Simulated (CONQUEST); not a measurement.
# TaS2 under changes of volume

One of the cells (18.984 Å³/atom); the others are scaled copies at fixed shape and fractional positions:

```
CELL_PARAMETERS angstrom
3.35000 0.00000 0.00000
0.00000 5.80237 0.00000
0.00000 0.00000 5.86000
ATOMIC_POSITIONS crystal
Ta 0.00000 0.00000 0.00000
Ta 0.50000 0.50000 0.00000
S 0.00000 0.33333 0.25000
S 0.50000 0.83333 0.25000
S 0.00000 0.66667 0.75000
S 0.50000 0.16667 0.75000
```

* Program: CONQUEST 1.3
* Functional: PBE
* Potentials or basis: PseudoDojo NC PBE, SZP, grid of 32 × 60 × 60 points
* k mesh: 8 × 5 × 5
* Occupations: fermi-dirac, width 0.05 eV
* Spin: no spin polarisation

```tsv
volume (Å³/atom)	energy over the lowest point (meV/atom)	pressure (GPa)	largest force (eV/Å)
17.845	169.88	23.3	2.997
18.225	119.92	18.9	2.547
18.605	79.85	15.0	2.136
18.984	?	?	?
19.364	25.43	8.2	1.397
19.744	9.44	5.3	1.062
20.123	0.00	2.8	0.757
```

Task: What does the run at 18.984 Å³/atom give?

Result: Energy over the lowest point 48.51 meV/atom; pressure 11.5 GPa; largest force 1.752 eV/Å.

Worked out: A Birch-Murnaghan fit of order 3 (a polynomial in V^(-2/3)) to the other rows has its minimum at 20.56 Å³/atom, just outside them, with B0 = V·E''(V) = 120 GPa and B' = 4.4 at fixed shape and positions, which overstates the stiffness. It gives 48.68 meV/atom at 18.984 Å³/atom, against the run's 48.51, and -dE/dV = 11.4 GPa, against 11.5.

Energies are extrapolated to zero smearing.

Caveats: the atomic basis is small; this functional lacks dispersion, which binds the layers, so the pressure and a relaxed spacing across them are unreliable; the basis of atomic orbitals isn't converged, which shifts pressures, moduli and gaps; forces of over 1 eV/Å show positions far from the minimum, so gaps and moduli don't describe the material at rest (some runs).

Cost: 6 timed runs behind this (PBE equation of state) took 24 to 27 s of wall time each (median 25 s), on one thread of AMD EPYC 9R45 (Zen 5). Launch command: `Conquest`. The hosts were shared with other jobs, which can slow a run.
